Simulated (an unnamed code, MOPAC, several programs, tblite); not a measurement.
Energy against volume for an 8-atom cell of InS started from a crystallographic database, at fixed shape and fractional coordinates, computed by several methods (PBE and r2SCAN, where shown, with plane waves in the unnamed code); the cell shown is that of r2SCAN. With free coordinates or axes held, a curve is too stiff, and on another method's shape its minimum isn't the method's own volume. It is orthorhombic, Pnnm (No. 58); a = 4.698 Å, b = 10.671 Å, c = 3.964 Å in the conventional setting, 24.84 Å³ an atom. Around In lie 3 S at 2.53–2.56 Å and 1 In at 2.80 Å; around S lie 3 In at 2.53–2.56 Å. (Simulation; spin polarisation is off.) Energies count from each curve's lowest point; fits are third-order Birch-Murnaghan.

```
In S
1.0
     4.69768    0.00000    0.00000
     0.00000   10.67145    0.00000
     0.00000    0.00000    3.96438
In S
4 4
Direct
  0.12363 0.11937 0.00000
  0.87637 0.88063 0.00000
  0.62363 0.38063 0.50000
  0.37637 0.61937 0.50000
  0.95804 0.34449 0.00000
  0.04196 0.65551 0.00000
  0.45804 0.15551 0.50000
  0.54196 0.84449 0.50000
```

r2SCAN, on the shape of its own relaxed cell:

| V (Å³/atom) | E (meV/atom) |
| --- | --- |
| 23.352 | 20.41 |
| 24.097 | 4.80 |
| 24.842 | 0.00 |
| 25.588 | 4.34 |
| 26.333 | 16.39 |

V₀ = 24.84 Å³ an atom and B₀ = 65 GPa.

Task: GFN2-xTB (tblite), on the shape of the cell shown, as a cluster of 48 atoms at the zone centre, gives

| V (Å³/atom) | E (meV/atom) |
| --- | --- |
| 21.861 | 91.90 |
| 23.352 | 24.07 |
| 24.842 | 0.00 |
| 26.333 | 6.07 |
| 27.823 | 32.19 |

What equilibrium volume and bulk modulus follow?

Result: V₀ = 25.22 Å³ an atom and B₀ = 49 GPa.

Task: PM7 (MOPAC), on the shape of the cell shown, as a cluster of 48 atoms at the zone centre, gives
```csv
V (Å³/atom),E (meV/atom)
21.861,30.41
23.352,0.00
24.842,39.49
26.333,126.10
27.823,243.84
```
What equilibrium volume and bulk modulus follow?

Result: V₀ = 23.16 Å³ an atom and B₀ = 121 GPa.

light PBE (260 eV and a coarse mesh), on the shape of the cell shown:
```tsv
V (Å³/atom)	E (meV/atom)
22.855	89.06
23.849	47.16
24.842	19.19
25.836	0.00
26.830	11.31
27.823	25.56
```
The points scatter about the fit by more than 0.3 meV an atom, since at so low a cutoff the number of plane waves jumps with the volume, so no fit is quoted.

Task: PBE, on the shape of its own relaxed cell, gives

| V (Å³/atom) | E (meV/atom) |
| --- | --- |
| 24.451 | 17.93 |
| 25.231 | 4.21 |
| 26.012 | 0.00 |
| 26.792 | 3.79 |
| 27.572 | 14.30 |

What equilibrium volume and bulk modulus follow?

Result: V₀ = 26.01 Å³ an atom and B₀ = 55 GPa.

Wall time of the runs, where recorded: PBE single point in the unnamed code (11 runs, 8 atoms), 1.3 to 7.9 s each on 2 threads; r2SCAN single point in the unnamed code (5 runs, 8 atoms), 17 to 19 s each on 2 threads. They ran on Arm Neoverse V1. The hosts were shared, so the times are rough. The unnamed code was a development build.
